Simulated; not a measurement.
Input and command of a calculation (plane waves; scalar-relativistic PAW potentials unless the input names others):

```yaml
crystal:
  lattice:
    - [3.9044512986, 0.0, 0.0]
    - [-1.9522256493, 3.3813540124, 0.0]
    - [0.0, 0.0, 6.450783]
  atoms:
    - { symbol: Si, position: [0.6666666667, 0.3333333333, 0.9327394779] }
    - { symbol: Si, position: [0.3333333333, 0.6666666667, 0.4327394779] }
    - { symbol: Ge, position: [0.6666666667, 0.3333333333, 0.500392] }
    - { symbol: Ge, position: [0.3333333333, 0.6666666667, 0.000392] }
basis:
  ecutwfc: 420
kpoints:
  mp_grid: { grid: [12, 12, 6] }
hamiltonian:
  xc: lda
  hubbard: { sites: [{ species: Ge, l: p, u_eff: -5.0 }] }
scf:
  occupations: { method: gaussian, width: 0.03 }
  max_iter: 60
output:
  forces: true
  eigenvalues: true
  stress: true
```

```bash
dft run input.yaml --threads 1 --pin off --max-ram 1228MiB --backend cpu --events-out ev --progress --plain --runs-dir out
```

Abridged log:
```
Si: projections on atomic orbitals take those of the free atom [Ne] 3s2 3p2, of charge +0.00 (hamiltonian.pseudopotentials.projection_atoms); the dataset's partial waves leave at most 6.1e-8 of an orbital's norm unspanned inside its sphere
Ge: projections on atomic orbitals take those of the free atom [Ar] 3d10 4s2 4p2, of charge +0.00 (hamiltonian.pseudopotentials.projection_atoms); the dataset's partial waves leave at most 1.2e-6 of an orbital's norm unspanned inside its sphere
Pseudopotentials: kind: paw
Pseudopotential: Si, paw, valence charge 4, recommended cutoff 420 eV (normal)
Pseudopotential: Ge, paw, valence charge 14, recommended cutoff 420 eV (normal)
Functional definition: SPW92
Crystal: 4 atoms, lattice volume = 85.165 Å³
Basis set: ecut = 420 eV, 1689 PW (Γ)
Bands: 22, of which v1, the nominal top of the filled ones, is band 18 counted from 1 (17 counted from 0)
Symmetry: 12 space group operations
Space group: P63mc (ITA 186), of the structure as read, at distance tolerance 4.4e-5 Å
k-points: 76 of 864 (time reversal used)
Initial density: superposition of atomic densities (chi_scale 0.1, normalization cell, long waves of neutral atoms under a Hubbard term (reshape's long-wave potential 0.00 eV rms, cloud 2.31 Å wide))
Initial wavefunctions: pseudopotential atomic-orbital guess
Functional: x = slater, c = lda
SCF iter   1: F=—  HF=-9656.177912 eV  |F-HF|=—  |Δ(HF+E_count)|=         —  Δρ=4.19e-2  dr2=1.39e0  ethr=3.10e-3  ⟨swp⟩=6.2  Hψ=8145  notcnv=0
SCF iter   2: F=—  HF=-9655.290438 eV  |F-HF|=—  |Δ(HF+E_count)|=   8.87e-1  Δρ=2.34e-2  dr2=4.51e-1  ethr=3.10e-3  ⟨swp⟩=1.8  Hψ=2386  notcnv=0  defer=1
SCF iter   3: F=—  HF=-9655.079039 eV  |F-HF|=—  |Δ(HF+E_count)|=   2.11e-1  Δρ=6.59e-3  dr2=4.84e-2  ethr=1.25e-3  ⟨swp⟩=3.0  Hψ=2534  notcnv=0  defer=3
SCF iter   4: F=—  HF=-9655.063077 eV  |F-HF|=—  |Δ(HF+E_count)|=   1.60e-2  Δρ=2.14e-3  dr2=4.18e-3  ethr=1.35e-4  ⟨swp⟩=2.4  Hψ=3420  notcnv=0  defer=3
SCF iter   5: F=—  HF=-9655.060741 eV  |F-HF|=—  |Δ(HF+E_count)|=   2.34e-3  Δρ=9.41e-4  dr2=1.09e-3  ethr=1.16e-5  ⟨swp⟩=2.0  Hψ=3380  notcnv=0  defer=3
SCF iter   6: F=—  HF=-9655.060837 eV  |F-HF|=—  |Δ(HF+E_count)|=   9.53e-5  Δρ=2.42e-4  dr2=7.45e-5  ethr=3.02e-6  ⟨swp⟩=2.1  Hψ=2279  notcnv=0  defer=3
SCF iter   7: F=—  HF=-9655.060855 eV  |F-HF|=—  |Δ(HF+E_count)|=   1.80e-5  Δρ=5.13e-5  dr2=2.67e-6  ethr=2.07e-7  ⟨swp⟩=2.3  Hψ=2124  notcnv=0  defer=3
SCF iter   8: F=-9655.060856 eV  HF=-9655.060857 eV  |F-HF|=3.82e-8  |Δ(HF+E_count)|=   1.83e-6  Δρ=1.03e-5  dr2=9.55e-8  ethr=2.78e-10  ⟨swp⟩=4.4  Hψ=8025  notcnv=0
SCF 1 converged in 8 iterations: F = -9655.060856 eV  dr2 = 9.55e-8
SCF converged after 8 iterations
Free energy (F): -9655.060856 eV
Harris-Foulkes:  -9655.060857 eV  (|F-HF|=3.82e-8)
Internal energy: -9655.060766 eV  (E = F + TS)
E sigma→0 (E₀):  -9655.060811 eV
Entropy (-TS):   -0.000090 eV (-0.023 meV/atom)
Fermi energy:    7.487755 eV
--- Forces (eV/Å), atoms counted from 1 ---
  atom   1  Si     0.00000000     0.00000000    -2.05107210
  atom   2  Si     0.00000000     0.00000000    -2.05107210
  atom   3  Ge     0.00000000     0.00000000     2.05101252
  atom   4  Ge     0.00000000     0.00000000     2.05101252
--- Stress (GPa, compression-positive) ---
        3.973097       0.000000       0.000000
        0.000000       3.973097       0.000000
        0.000000       0.000000      -7.256889
  P = ⅓ Tr σ = 0.2298 GPa (2.298 kbar)
Occupation matrices written to <dir>
```

Question: Find the fault.

Answer: The fault is an enormous or negative U (hamiltonian.hubbard: not typed → {"sites": [{"species": "Ge", "l": "p", "u_eff": -5.0}]}, the first being the value of the sound run). Setting it back cures it. The run converged all the same, with an energy at zero smearing 1.9 eV/atom below the reference's (the Hamiltonian itself differs), pressure 0.23 GPa, largest force 2.051 eV/Å, no gap on the mesh, so convergence alone doesn't show that an input is right. A reference run from the same start on usual settings converged with pressure 0.60 GPa, largest force 2.056 eV/Å, no gap on the mesh.